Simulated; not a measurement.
## Tetragonal deformation path in AlP

All numbers below come from an electronic-structure code, DFT PBE, scalar-relativistic, plane waves, PAW. Cutoff 420 eV, Γ-centred 10×10×10 k-points, Gaussian smearing of 0.05 eV. No spin polarisation. Energies are free energies at this smearing, counted from the undisturbed cell; pressure is positive in compression.

The starting cell (relaxed at this level):

```
CELL_PARAMETERS angstrom
0.00000 2.75340 2.75340
2.75340 0.00000 2.75340
2.75340 2.75340 0.00000
ATOMIC_POSITIONS crystal
Al 0.00000 0.00000 0.00000
P 0.75000 0.75000 0.75000
```

At fixed volume and fractional coordinates, lengths along (0.000, 0.000, 1.000) are scaled against those across it; ρ is that ratio over its starting value.

```csv
ρ,ΔE (meV/atom),pressure (GPa),gap on the mesh (eV)
0.650,?,?,0.00
0.707,217.4,-4.1,0.00
0.780,123.3,-2.2,0.28
0.850,58.7,-0.9,0.80
0.920,17.2,-0.2,1.15
0.960,?,0.0,?
1.000,0.0,0.0,1.63
1.050,7.1,0.0,?
1.100,28.8,-0.3,1.30
1.200,117.8,-0.9,0.92
1.300,?,-1.7,?
1.414,497.5,-2.4,0.00
1.500,665.2,-3.3,0.00
```

Where the gap reads zero the k-mesh, chosen for the insulator, is on the coarse side.

Q: Give the withheld values.

A: ΔE (meV/atom) at ρ = 0.650: 310.4; pressure (GPa) at ρ = 0.650: -6.1; ΔE (meV/atom) at ρ = 0.960: 4.4; gap on the mesh (eV) at ρ = 0.960: 1.38; gap on the mesh (eV) at ρ = 1.050: 1.47; ΔE (meV/atom) at ρ = 1.300: 267.0; gap on the mesh (eV) at ρ = 1.300: 0.50.

Cost: 13 runs of about 0.7 core-minutes in all, on Arm Neoverse V2 (shared hosts).